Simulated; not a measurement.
Take a crystal in which F has been replaced by Br on all its sites, with the cell rescaled by a rough guess (in some cases also distorted within its space group) and nothing relaxed:

```
Li H Br
1.0
     1.92418    1.11092    5.72759
    -1.92418    1.11092    5.72759
     0.00000   -2.22185    5.72759
Li H Br
1 1 2
Direct
  0.00000 0.00000 0.00000
  0.50000 0.50000 0.50000
  0.41330 0.41330 0.41330
  0.58670 0.58670 0.58670
```

Method: DFT PBE, scalar-relativistic, plane waves, PAW.

Plane waves to 420 eV, a k mesh through Γ of 9×9×9 on the computed 4-atom cell and Gaussian smearing (0.02 eV); no spin polarisation.

Problem. What pressure does the cell carry?

Solution. The pressure is 13.2 GPa (positive in compression), so the cell would expand.

Problem. Is it a metal on this mesh?

Solution. No: the gap is 4.49 eV, the least direct gap 4.82 eV.

Problem. What is its energy against the elements in their standard states?

Solution. -0.630 eV/atom at this unrelaxed geometry, with the elements in the same functional.

An odd mesh misses points on the zone edge, so a gap read on it can be too wide.

Time and hardware: 4 timed runs behind this took 2.8 to 11 s of wall time each, on one thread (processor not recorded). Among them: PBE single point, 2.8 s. The program was a development build.
